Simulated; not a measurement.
# Ni3Pt (Pm-3m)

The calculation used an electronic-structure code, DFT r2SCAN, scalar-relativistic, plane waves, PAW.

Settings: cutoff 500 eV, Γ-centred mesh 12×12×12 on the computed 4-atom cell, Gaussian smearing of 0.10 eV; collinear spin from starting moments 1 1 1 0.4 μB.

The structure is relaxed at this level of theory with its symmetry kept. Whether it is the stable form of this composition wasn't checked.

The structure is cubic, space group Pm-3m (No. 221). Conventional cell: a = 3.623 Å, b = 3.623 Å, c = 3.623 Å, α = 90.00°, β = 90.00°, γ = 90.00°. Around Ni (site symmetry 4/mmm) lie 8 Ni at 2.56 Å and 4 Pt at 2.56 Å. Pt (site symmetry m-3m) is surrounded by 12 Ni at 2.56 Å.

* Volume per atom: 80.2 bohr³
* Formation energy from the elements' standard states (uncorrected): -0.090 eV/atom
* Generalised Kohn–Sham band gap: none (metal)
* Density of states at the Fermi level: 5.37 states/eV per cell
* Löwdin character within 0.5 eV of the Fermi level: Ni 3d 79 %, Pt 5d 12 %
* Bulk modulus: 226 GPa
* Its pressure derivative: 5.0
* Bader charges (e): Ni (3 in the cell) 0.23, Pt (1 in the cell) -0.70
* Total moment: 2.87 μB per cell
* Site moments (μB; atoms counted from 1 over the whole cell): Ni (atom 1) 0.91, Ni (atom 2) 0.91, Ni (atom 3) 0.91, Pt (atom 4) 0.36

The state reached may not be the lowest one. Spin-orbit coupling is left out, which matters for the bands of heavy elements.

Only this magnetic start was tried.

Cost: 6 runs of about 29 core-minutes in all, on Arm Neoverse N1 (shared hosts).